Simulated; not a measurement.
Runs of the program on ZrSiO4 (Zircon). Symmetry: I4_1/amd, No. 141, tetragonal system. Conventional cell: a = 6.607 Å, b = 6.607 Å, c = 5.982 Å, α = 90.00°, β = 90.00°, γ = 90.00°. Zr (site symmetry -4m2) is surrounded by 8 O at 2.13 to 2.27 Å. Si (site symmetry -4m2) is surrounded by 4 O at 1.62 Å. O (site symmetry m) is surrounded by 1 Si at 1.62 Å.

| task | level | potentials or basis | cell | k mesh | cutoff (eV) | smearing | temperature | points for each segment of the path | other keys | gap on the mesh (eV) | pressure (GPa) | largest force (eV/Å) |
| --- | --- | --- | --- | --- | --- | --- | --- | --- | --- | --- | --- | --- |
| single point | BLYP | JTH PAW | volume scaled by 1.15 | 8 × 8 × 8 | 1380 | fixed | - | - | kpoints.mp_grid.grid = 8 × 8 × 8 | 4.04 | -16.9 | (b) |
| single point | PBE | built-in PAW | atoms moved at random, drawn with an rms of 0.05 Å | 6 × 6 × 6 | 420 | fermi-dirac 0.05 eV | - | - | - | 4.80 | 6.7 | 3.37 |
| single point | PBE | built-in PAW | as given | 6 × 6 × 6 | 420 | fermi-dirac 0.05 eV | - | - | - | (a) | 6.7 | 0.33 |
| band structure | BLYP | built-in PAW | volume scaled by 0.96 | 6 × 6 × 6 | 420 | gaussian 0.025 eV | - | 10 | - | 5.00 | 22.9 | 0.53 |

Alike in all rows: no spin polarisation.

**Question.** Estimate the missing entries.

**Answer.** (a) 4.74; (b) 0.96.

Caveats: the PAW data sets come from PBE, with cores solved anew for the run's functional, which leaves a small shift of forces and pressure (some runs).

A k mesh can miss the band edges, and the runs leave out spin-orbit coupling on Zr.

Wall-clock times with 12 atoms in the input: PBE single point (2 runs), 3.2 to 18 s each; BLYP band structure, 16 s; BLYP single point, 40 s. They ran on 4 threads of Arm Neoverse V1. Launch command: `dft run input.yaml --threads 4 --pin off --max-ram 10240MiB --backend cpu --events-out ev --progress --plain --runs-dir out`. This isn't a like-for-like benchmark. The hosts were shared, so the times are rough. The program was a development build.
